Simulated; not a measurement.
ZnAg: the change of energy less free atoms and pressure with volume per atom

Periodic Kohn-Sham DFT of a crystal at fixed atoms; pressure and stress are positive in compression; the energy is the free energy less that of spherical unpolarised free atoms; site moments are those in the method's own spheres, positive along +z. The results are calculated, by an electronic-structure code.

Cell of the first row (space group Pm-3m, No. 221):
```
cell vectors (Å)
   3.0921     0.0000     0.0000
   0.0000     3.0921     0.0000
   0.0000     0.0000     3.0921
atoms (fractions of the cell vectors)
Zn  0.50000  0.50000  0.50000
Ag  0.00000  0.00000  0.00000
```

Settings of every row: method all-electron LAPW; functional PBE; relativity scalar; k mesh 10x10x10; filling fermi-dirac; smearing width 0.03 eV; basis error target 1 meV/atom; nucleus gaussian.

Atom start moment: 0 on all atoms.

```
row  volume per atom (Å³)  energy less free atoms (eV/atom)  pressure (GPa)
  1                14.782                           -1.9177          10.214
  2                15.246                           -1.9411           6.057
  3                15.717                                 ?               ?
  4                16.189                           -1.9567          -0.348
  5                 16.66                            -1.952           -2.73
```

Question: what energy less free atoms and pressure should row 3 give?

Worked fit of energy less free atoms. Take u = (V_r/V)^(2/3) − 1 with V_r = 15.718 Å³ an atom, which is twice the finite (Eulerian) strain; such expansions in the strain, on which the Birch-Murnaghan equation of state is built, carry the rest volume and the bulk modulus. The shown rows have u = 0.04178, 0.02053, -0.01949, -0.03806. Least squares give energy less free atoms = −1.95364 + 0.3856 × u + 11.323 × u² eV/atom; a straight line predicts inner rows, each left out in turn, worse (root mean square 0.01 against 0.00038 eV/atom). The rows lie off it by 0.0001, -0.0001, 0.0002, -0.0001. Its lowest point lies at u = -0.0170, or V = 16.13 Å³ an atom, and the curvature there gives the bulk modulus at fixed shape and fractions, B = (4/9)(1 + u)² E″(u)/V = 96.6 GPa. The withheld row has u = 4e-05, so the fit gives −1.95364 + 0.3856 × (4e-05) + 11.323 × (4e-05)² = -1.9536 eV/atom.

The calculation gave -1.9536 eV/atom. The fit meets it to the printed digit.

Worked fit of pressure. Take u = (V_r/V)^(2/3) − 1 with V_r = 15.718 Å³ an atom, which is twice the finite (Eulerian) strain; such expansions in the strain, on which the Birch-Murnaghan equation of state is built, carry the rest volume and the bulk modulus. The shown rows have u = 0.04178, 0.02053, -0.01949, -0.03806. Least squares give pressure = 2.5452 + 159.914 × u + 563.39 × u² GPa; a straight line predicts inner rows, each left out in turn, worse (root mean square 0.52 against 0.023 GPa). The rows lie off it by 0.004, -0.009, 0.010, -0.005 (root mean square 0.0074 GPa). The pressure vanishes at u = -0.0169, or V = 16.13 Å³ an atom, and there the bulk modulus at fixed shape and fractions is B = −V dP/dV = (2/3)(1 + u) dP/du = 92.3 GPa. The withheld row has u = 4e-05, so the fit gives 2.5452 + 159.914 × (4e-05) + 563.39 × (4e-05)² = 2.552 GPa.

The calculation gave 2.55 GPa. The fit lies 0.002 GPa (0.015 % of the column's range) above it; its largest miss of a shown row is 0.010 GPa.

Run times: 5 timed runs behind this (inputs of 2 atoms) took 7.3 to 9.5 s of wall time each (median 8.3 s), on one thread (processor not recorded). The program was a development build.
